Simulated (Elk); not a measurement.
SnPt: equation of state with PBE

SnPt:

```
CELL_PARAMETERS angstrom
4.10140 0.00000 0.00000
-2.05070 3.55192 0.00000
0.00000 0.00000 5.44050
ATOMIC_POSITIONS crystal
Pt 0.00000 0.00000 0.50000
Pt 0.00000 0.00000 0.00000
Sn 0.66667 0.33333 0.75000
Sn 0.33333 0.66667 0.25000
```

| Item | Value |
| --- | --- |
| Program | Elk 11.2.3 (patched build) |
| Task | equation of state |
| Functional | PBE |
| Potentials or basis | APW+lo converged |
| rgkmax | 10 |
| k mesh | 8 × 8 × 5 |
| Occupations | fermi-dirac, width 0.05 eV |
| Spin | no spin polarisation |
| Muffin-tin radii | Sn 2.23, Pt 2.41 bohr |
| gmaxvr | 20 |
| lmaxapw | 10 |
| lmaxo | 10 |
| nrmtscf | 1.5 |
| nxlo | 2 |
| lorbcnd | yes |
| nempty | 8 |
| epspot | 1e-06 |
| epsengy | 1e-05 |
| maxscl | 120 |
| tforce | yes |

| Item | Value |
| --- | --- |
| Equilibrium volume | 20.87 Å³/atom |
| Bulk modulus at fixed shape and positions | 129 GPa |
| Pressure derivative of the bulk modulus | 5.2 |

Energy against volume, from the lowest point:
| volume (Å³/atom) | energy (meV/atom) |
| --- | --- |
| 18.625 | 122.95 |
| 19.022 | 79.65 |
| 19.418 | 46.98 |
| 19.814 | 23.62 |
| 20.210 | 8.59 |
| 20.607 | 1.05 |
| 21.003 | 0.00 |

All runs of the series together: 29 min on 4 threads of Intel(R) Xeon(R) Platinum 8259CL CPU @ 2.50GHz (Skylake/Cascade Lake) (shared host).

Caveat: the cell was scaled at fixed shape and fractional positions, which overstates the stiffness of a crystal with free parameters, most of all of layers and chains. The run has no spin-orbit coupling, so splittings on Pt are missing.
